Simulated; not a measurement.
## Settings compared: TlCrS$_{2}$

The input file (plane waves):

```yaml
crystal:
  lattice:
    - [3.505585, 0.0, 0.0]
    - [-1.752792, 3.035928, 0.0]
    - [-1.752792, 1.011973, 7.239726]
  atoms:
    - { symbol: Tl, position: [0.1667, 0.8333, 0.5001] }
    - { symbol: S, position: [0.39, 0.61, 0.17] }
    - { symbol: Cr, position: [0.0, 0.0, 0.0] }
    - { symbol: S, position: [0.61, 0.39, 0.83] }
  symmetry: { tolerance: 0.0003 }
kpoints:
  mp_grid: { grid: [6, 6, 6], shift: [0, 0, 0] }
magnetization:
  spin_polarized: false
scf:
  occupations: { method: cold, width: 0.0112 }
hamiltonian:
  pseudopotentials: { kind: paw }
  xc: pbe
basis:
  ecutwfc: 420
output:
  forces: true
  stress: true
  eigenvalues: true
```

The command:

```bash
dft run input.yaml --threads 1 --pin off --max-ram 2560MiB --backend cpu --events-out ev --progress --plain --runs-dir out
```

Origin of the cell: a database entry, scaled a little.

Output of this run (shortened):

```
SCF iter   1: F=—  HF=-16627.169984 eV  Δρ=3.88e-3  dr2=6.76e-3
SCF iter   2: F=—  HF=-16627.169251 eV  S|Δr|=    0.00e0  Δρ=1.75e-3  dr2=3.22e-3  defer=9
SCF iter   3: F=—  HF=-16627.169272 eV  S|Δr|=    0.00e0  Δρ=8.08e-4  dr2=1.03e-3  defer=9
SCF iter   4: F=—  HF=-16627.169272 eV  S|Δr|=    0.00e0  Δρ=2.74e-4  dr2=1.60e-4  defer=9
SCF iter   5: F=—  HF=-16627.169259 eV  S|Δr|=    0.00e0  Δρ=9.69e-5  dr2=1.28e-5  defer=9
SCF iter   6: F=—  HF=-16627.169294 eV  S|Δr|=    0.00e0  Δρ=2.12e-5  dr2=3.28e-7  defer=9
SCF iter   7: F=-16627.169294 eV  HF=-16627.169294 eV  S|Δr|=    0.00e0  Δρ=5.54e-6  dr2=2.40e-8
SCF 1 converged in 7 iterations: F = -16627.169294 eV  dr2 = 2.40e-8
SCF converged after 7 iterations
Stability not checked: this state was not tested for a lower state beside it, because cold or Methfessel-Paxton smearing, or corrected tetrahedra, fill the levels in a way that the test cannot read (fill_not_monotonic; […]
Free energy (F): -16627.169294 eV
Harris-Foulkes:  -16627.169294 eV  (|F-HF|=7.41e-9)
Internal energy: -16627.168852 eV  (E = F + TS)
E sigma→0 (E₀):  -16627.169147 eV
Entropy (-TS):   -0.000443 eV (-0.111 meV/atom)
Fermi energy:    10.455227 eV
--- Per-component energies (eV) ---
  E_band       = -222.799385
  E_kinetic    = 890.174884
  E_local      = -3113.569326  (includes V_loc(G=0)·N_el)
  E_nonlocal   = 454.002188
  E_hartree    = 1281.043271
  E_xc         = -565.090410
  E_vxc        = -495.671238  (∫ρ·V_xc dr)
  E_paw        = -12558.543816  (= ΣΔE_a)
  E_vpaw       = -519.821819  (= ΣTr[D̂ρ^β])
  E_aug_tail   = 0.000415  (compensation charges beyond the density's cutoff)
  E_ewald      = -3015.186058
  E_smearing   = -0.000443  (= −TS)
  Σ components = -16627.169294   (vs F -16627.169294, Δ=0.00e0)
--- Forces (eV/Å), atoms counted from 1 ---
  atom   1  Tl    -0.000000     0.000000    -0.084870
  atom   2  S      0.000000    -0.000000     0.115720
  atom   3  Cr    -0.000000     0.000000    -0.017544
  atom   4  S     -0.000000     0.000000    -0.013299
  max |Σ_I F_I| component: 7.31e-6 eV/Å
--- Stress (GPa, compression-positive) ---
       -1.351235      -0.000000       0.000000
       -0.000000      -1.351235      -0.000001
        0.000000      -0.000001       4.544348
  P = ⅓ Tr σ = 0.6140 GPa (6.140 kbar)
```

The same input was run again with these changes:

1. `kpoints.mp_grid.grid` [6, 6, 6] → [3, 3, 3]
2. `scf.algorithm` default → direct_min
3. `hamiltonian.hubbard` default → { sites: [{ species: Cr, l: d, u_eff: 1.0 }], double_counting: fll }; `scf.eigensolver.kind` default → davidson; `basis.ecutrho_ratio` default → 4
4. `scf.occupations` { method: cold, width: 0.0112 } → { method: fermi_dirac, width: 2.0 }; `scf.max_iter` default → 75

| run | end | SCF iterations | P (GPa) | max force component (eV/Å) | gap on mesh (eV) | moment (μB) | ΔE(σ→0) (meV/atom) |
| --- | --- | --- | --- | --- | --- | --- | --- |
| base | converged | 7 | 0.61 | 0.116 | – | – | 0 |
| 1 | converged | 7 | 0.29 | 0.180 | – | – | -4.39 |
| 2 | converged | 10 | 0.61 | 0.116 | – | – | 0.00 |
| 3 | converged | 15 | 0.76 | 0.192 | – | – | – |
| 4 | converged | 9 | 21.93 | 1.337 | – | – | -428.59 |

Energies are compared only where functional, datasets, charge and starting cell are the same.

Not properties of the system: run 1 (too coarse or loose: `kpoints.mp_grid.grid` = [3, 3, 3]), run 4 (a smearing of electronvolts).

Caveats of the base run: no spin polarisation, so a magnetic state may lie lower; no spin-orbit coupling, though heavy elements are present; the k mesh is coarse if the cell is a metal.

Run 4: wide smearing.

The base run took 4.1 s on 1 thread of Arm Neoverse V2 (shared host), peak memory 0.33 GiB, from the program's own first density.
